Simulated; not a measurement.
# Ti2AlC: how settings move the results

The task here is to estimate one member of a computed series from the others.

Method: DFT PBE, scalar-relativistic, plane waves, PAW for the base; runs at other levels say so in their headings and inputs.

### The starting structure

The structure is hexagonal, space group P6_3/mmc (No. 194). Conventional cell: a = 3.057 Å, b = 3.057 Å, c = 13.686 Å, α = 90.00°, β = 90.00°, γ = 120.00°. Ti (site symmetry 3m) has 3 C at 2.11 Å as nearest neighbours. Al (site symmetry -6m2) is surrounded by 6 Ti at 2.88 Å and 6 Al at 3.06 Å. C (site symmetry -3m) is surrounded by 6 Ti at 2.11 Å.

As a file:

```
Ti Al C
1.0
     3.05745    0.00000    0.00000
    -1.52872    2.64783    0.00000
     0.00000    0.00000   13.68598
Ti Al C
4 2 2
Direct
  0.33333 0.66667 0.08401
  0.66667 0.33333 0.58401
  0.66667 0.33333 0.91599
  0.33333 0.66667 0.41599
  0.33333 0.66667 0.75000
  0.66667 0.33333 0.25000
  0.00000 0.00000 0.00000
  0.00000 0.00000 0.50000
```

The structure comes from the Materials Project (structure only); it is used as listed.

Set-up of the first run:

input.yaml reads:

```yaml
crystal:
  lattice:
    - [3.0574483753, 0.0, 0.0]
    - [-1.5287241876, 2.6478279638, 0.0]
    - [0.0, 0.0, 13.68598019]
  atoms:
    - { symbol: Ti, position: [0.33333333, 0.66666667, 0.08401311] }
    - { symbol: Ti, position: [0.66666667, 0.33333333, 0.58401311] }
    - { symbol: Ti, position: [0.66666667, 0.33333333, 0.91598689] }
    - { symbol: Ti, position: [0.33333333, 0.66666667, 0.41598689] }
    - { symbol: Al, position: [0.33333333, 0.66666667, 0.75] }
    - { symbol: Al, position: [0.66666667, 0.33333333, 0.25] }
    - { symbol: C, position: [0.0, 0.0, 0.0] }
    - { symbol: C, position: [0.0, 0.0, 0.5] }
basis:
  ecutwfc: 420
kpoints:
  mp_grid: { grid: [6, 6, 2] }
hamiltonian:
  xc: pbe
scf:
  occupations: { method: gaussian, width: 0.1 }
output:
  forces: true
  stress: true
  eigenvalues: true
```

Run with:

```sh
$ dft run input.yaml --threads 2 --pin off --max-ram 5120MiB --backend cpu --events-out ev --progress --plain --runs-dir out
```

Steps of the session up to this table: Probe: one point at the start; Base run on a denser mesh; Relaxation, functional: LDA; Relaxation, functional: PBEsol; Relaxation, functional: PBE; Relaxation, functional: r2SCAN.

One of the session's tables, all rows but one given; the rest of the session is left out.

```
functional  a (Å)   c (Å)  volume (Å³/atom)
       LDA  3.015  13.512             13.29
    PBEsol  3.038  13.637             13.62
       PBE  3.066  13.744             13.99
    r2SCAN      ?       ?                 ?
```

Estimate the missing values for r2SCAN.

As computed: a (Å): 3.055; c (Å): 13.718; volume (Å³/atom): 13.86. In the column «a (Å)» it lies between PBEsol (3.038) and PBE (3.066).

Wall time of the runs with 8 atoms in the input, where recorded: PBE single point (2 runs), 2.4 to 7.8 s each; PBE cell relaxation, 53 s; PBEsol cell relaxation, 56 s; r2SCAN cell relaxation, 78 s; LDA cell relaxation, 81 s. They ran on 2 threads of AMD EPYC (Zen 3) or Intel Xeon at 2.7 GHz. This isn't a like-for-like benchmark. The hosts were shared, so the times are rough. The program was a development build.
